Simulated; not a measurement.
**SnS — ³³S NMR of the central transition**

Cell: a structure deposited in the COD, its atoms then relaxed with PBE in this cell.

Space group Pnma (No. 62); a = 11.3200, b = 4.0500, c = 4.2420 Å.

| site | Wyckoff | site symmetry | x | y | z |
| --- | --- | --- | --- | --- | --- |
| Sn | 4c | .m. | 0.1204 | 0.2500 | 0.1080 |
| S | 4c | .m. | 0.8517 | 0.2500 | 0.4769 |

One atom of each set is listed.

Level of theory: DFT, PBE, plane waves and PAW, scalar-relativistic, 420 eV cutoff, Γ-centred 4×11×10 k-points, Fermi–Dirac smearing 0.02 eV.

³³S has I = 3/2 and Q = -69.40 mb (Pyykkö 2018); at 35.2 T its Larmor frequency is ν₀ = 115.2 MHz. Only the quadrupole interaction is simulated: positions count from each site's isotropic chemical shift, and J coupling is left out, as are shift anisotropy and dipolar coupling, which fast spinning averages.

Simulated pattern of one S site (fast magic-angle spinning, Gaussian broadening 0.6 kHz):

(offset (kHz), height): (-13.06, 0), (-12.74, 1), (-12.43, 3), (-12.12, 5), (-11.80, 6), (-11.49, 6), (-11.17, 6), (-10.86, 6), (-10.55, 6), (-10.23, 6), (-9.92, 7), (-9.61, 7), (-9.29, 7), (-8.98, 7), (-8.66, 8), (-8.35, 16), (-8.04, 44), (-7.72, 75), (-7.41, 78), (-7.09, 63), (-6.78, 53), (-6.47, 48), (-6.15, 45), (-5.84, 43), (-5.52, 42), (-5.21, 42), (-4.90, 42), (-4.58, 43), (-4.27, 44), (-3.95, 45), (-3.64, 48), (-3.33, 51), (-3.01, 57), (-2.70, 67), (-2.39, 86), (-2.07, 100), (-1.76, 78), (-1.44, 33), (-1.13, 6), (-0.82, 0)

Q: Which |C_Q| and η does the pattern imply?

A: The pattern spans 11.0 kHz before broadening and its centre of gravity is at -5.00 kHz, which fixes P_Q; the places of the horns and steps fix η. That gives P_Q = 4.80 MHz, |C_Q| = 4.80 MHz and η = 0.08. The sign of C_Q can't be read from the pattern.

Without spin–orbit coupling (the program notes it for Sn) the gradients can shift by some per cent, and by up to a factor of two, as the program warns.

The relaxation (4 steps) took 2.2 min of wall time (2.2 min of CPU time) and 1.1 GiB at its peak, on 1 thread of Intel Xeon Platinum 8488C (Sapphire Rapids) (x86_64; 16 cores open to the job, memory cap 3.0 GiB, no GPU), a shared host with a load of 0.2 a core.
